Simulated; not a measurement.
## Te$_{2}$Pd: parities and Z2 indices — the program, plane waves and PAW

Space group P-3m1 (No. 164), 3 atoms in the cell of the first input below: a = 4.046 Å, b = 4.046 Å, c = 5.074 Å, α = 90.00°, β = 90.00°, γ = 120.00°.

The structure is a measured one, not always of the ambient phase, with its volume kept and shape and atoms relaxed (pressure 3.6 GPa with this functional, without spin–orbit coupling). Functional: PBE.

Input:

```yaml
crystal:
  lattice:
    - [4.0455449165, 0.0, 0.0]
    - [-2.0227724582, 3.5035446699, 0.0]
    - [0.0, 0.0, 5.0737041046]
  atoms:
    - { symbol: Te, position: [0.3333333333, 0.6666666667, 0.2705222749] }
    - { symbol: Te, position: [0.6666666667, 0.3333333333, 0.7294777251] }
    - { symbol: Pd, position: [0.0, 0.0, 0.0] }
basis:
  ecutwfc: 420
  ecutrho_ratio: 4
kpoints:
  mp_grid: { grid: [6, 6, 4] }
hamiltonian:
  xc: pbe
scf:
  occupations: { method: gaussian, width: 0.05 }
output:
  forces: true
  stress: true
  eigenvalues: true
  populations: true
  topological_invariants: true
magnetization:
  noncollinear: true
  spin_orbit: true
```

```bash
dft run input.yaml --threads 4 --pin off --max-ram 9216MiB --backend cpu --events-out ev --progress --plain --runs-dir out
```

Time: 4.6 min on 4 threads of Arm Neoverse V2, with other jobs on the host, peak memory 4.2 GiB.

Without spin–orbit coupling the gap on a 10×10×8 mesh is 0.00 eV (the bands touch or overlap there). With it, in a separate run (self-consistent on 8×8×6, bands on 12×12×8), the bands overlap in energy by 1.04 eV, and by 1.21 eV on its self-consistent mesh (an overlap on a mesh is a lower bound, as the extrema may lie between its points). The indices are those of the lowest 50 bands, and their direct separation from the next band is open.

Odd-parity bands among them at the eight time-reversal-invariant momenta (inversion centre at 0.000 0.000 0.000):

| k | odd bands |
| --- | --- |
| 0.0 0.0 0.0 | 22 |
| 0.0 0.0 0.5 | 24 |
| 0.0 0.5 0.0 | 24 |
| 0.0 0.5 0.5 | 24 |
| 0.5 0.0 0.0 | 24 |
| 0.5 0.0 0.5 | 24 |
| 0.5 0.5 0.0 | 24 |
| 0.5 0.5 0.5 | 24 |

Q: What are the Z2 indices by the rule of Fu and Kane?

A: Each Kramers pair counts once, so δ = (−1)^(odd bands / 2): −, +, +, +, +, +, +, +. The product of all eight gives ν0, the products over the planes k_i = 1/2 the weak indices: (1;000). The Wilson-loop planes give (1;000).

Q: The cell is scaled in volume by 0.96 and 1.05 with the atoms carried along. Do the indices change?

A: No.

| volume ratio | pressure with spin–orbit coupling (GPa) | smallest direct separation sampled (eV) | at k | separation | Z2 |
| --- | --- | --- | --- | --- | --- |
| 0.96 | 8.3 | 0.055 | 0.06 0.94 0.04 | open | (1;000) |
| 1.00 | 3.8 | 0.055 | 0.06 0.94 0.04 | open | (1;000) |
| 1.05 | -0.5 | 0.057 | 0.06 0.94 0.04 | open | (1;000) |

Caveats: atoms feel forces of up to 0.26 eV/Å at volume ratio 0.96; atoms feel forces of up to 0.28 eV/Å at volume ratio 1.05; bands overlap in energy, so the bands counted are not the filled states; the cell shown stands at 3.8 GPa, so it isn't this functional's equilibrium; the k-mesh was not tested.

The strong index comes entirely from Γ, where the lower manifold has one odd Kramers pair fewer than at the other invariant momenta. The weak indices vanish because Γ lies on none of the planes that define them. The likely origin is the Te 5p manifold: bonding and antibonding combinations of opposite parity disperse strongly across the short interlayer Te–Te contacts and change order between Γ and the zone boundary, with some Pd 4d admixture. The smallest sampled separation hardly moves with volume, which suggests that this ordering isn't finely balanced over the range covered.

PdTe2 is a metal, so the nontrivial index points to topological surface states that coexist with bulk carriers, not to surface-only conduction. The material is also known for a tilted, type-II Dirac crossing on the Γ–A axis, protected by the threefold rotation. If the separation is open throughout the zone, that crossing must belong to a different pair of bands, and these indices neither confirm nor exclude it.
